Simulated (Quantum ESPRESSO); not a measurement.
InRh: relaxation of cell and atoms with PBEsol

InRh:

```
CELL_PARAMETERS angstrom
3.19600 0.00000 0.00000
0.00000 3.19600 0.00000
0.00000 0.00000 3.19600
ATOMIC_POSITIONS crystal
In 0.50000 0.50000 0.50000
Rh 0.00000 0.00000 0.00000
```

| Item | Value |
| --- | --- |
| Program | Quantum ESPRESSO 7.5 |
| Task | relaxation of cell and atoms |
| Functional | PBEsol |
| Potentials or basis | GBRV 1.5 PBEsol |
| Cutoff | 871 eV |
| Density cutoff | 7007 eV |
| k mesh | 8 × 8 × 8 |
| Occupations | fermi-dirac, width 0.05 eV |
| Spin | no spin polarisation |
| Target pressure | 10 GPa |
| Mixing beta | 0.5 |
| Most SCF iterations | 120 |
| SCF threshold | 4e-10 Ry |
| Most ionic steps | 40 |
| Forc conv thr | 0.0004 Ry/bohr |
| Etot conv thr | 1e-05 Ry |
| Ion dynamics | bfgs |
| Cell dynamics | bfgs |
| Press conv thr | 0.3 kbar |

```yaml
Relaxed_volume: 15.29 Å³/atom
Relaxed_cell: a = 3.127 Å, b = 3.127 Å, c = 3.127 Å, α = 90.00°, β = 90.00°, γ = 90.00°
Space_group_after_relaxing_to_0.05_Å: Pm-3m (No. 221)
Energy_change_on_relaxing_the_enthalpy_is_what_falls: +20.9 meV/atom
Ionic_steps: 3
Pressure_after_relaxing: 10.2 GPa
Band_gap_on_the_k_mesh: none (metal or under the smearing width)
```

Step by step:
| step | energy change (eV) | largest force (eV/Å) | pressure (GPa) | volume (Å³) |
| --- | --- | --- | --- | --- |
| 1 | 0.0000 | 0.0000 | -2.70 | 32.65 |
| 2 | 0.0414 | 0.0000 | 9.96 | 30.58 |
| 3 | 0.0417 | 0.0000 | 10.00 | 30.57 |

Final structure:
```
In Rh
1.0
     3.12681    0.00000    0.00000
     0.00000    3.12681    0.00000
     0.00000    0.00000    3.12681
In Rh
1 1
Direct
  0.50000 0.50000 0.50000
  0.00000 0.00000 0.00000
```

Levels at points of the mesh, in eV from the Fermi level:
| k point | band 10 | band 11 | band 12 | band 13 | band 14 | band 15 | band 16 | band 17 | band 18 | band 19 |
| --- | --- | --- | --- | --- | --- | --- | --- | --- | --- | --- |
| (0.00, 0.00, 0.00) | -3.74 | -3.74 | -1.35 | -1.35 | -1.35 | 4.66 | 4.66 | 4.66 | 11.82 | 12.31 |
| (0.00, 0.00, -0.50) | -6.71 | -3.84 | -2.94 | -2.94 | -1.52 | 0.03 | 10.51 | 11.38 | 11.38 | 12.14 |
| (0.00, -0.50, -0.50) | -3.29 | -2.64 | -2.64 | -1.95 | -1.95 | -0.59 | 3.33 | 3.95 | 10.48 | 11.73 |
| (-0.50, -0.50, -0.50) | -5.28 | -5.28 | -0.52 | -0.52 | 0.53 | 4.45 | 4.45 | 4.45 | 5.99 | 5.99 |

Wall time 64 s on 2 MPI ranks on Intel(R) Xeon(R) Platinum 8259CL CPU @ 2.50GHz (Skylake/Cascade Lake), with other jobs on the host, peak memory 0.36 GiB a rank.
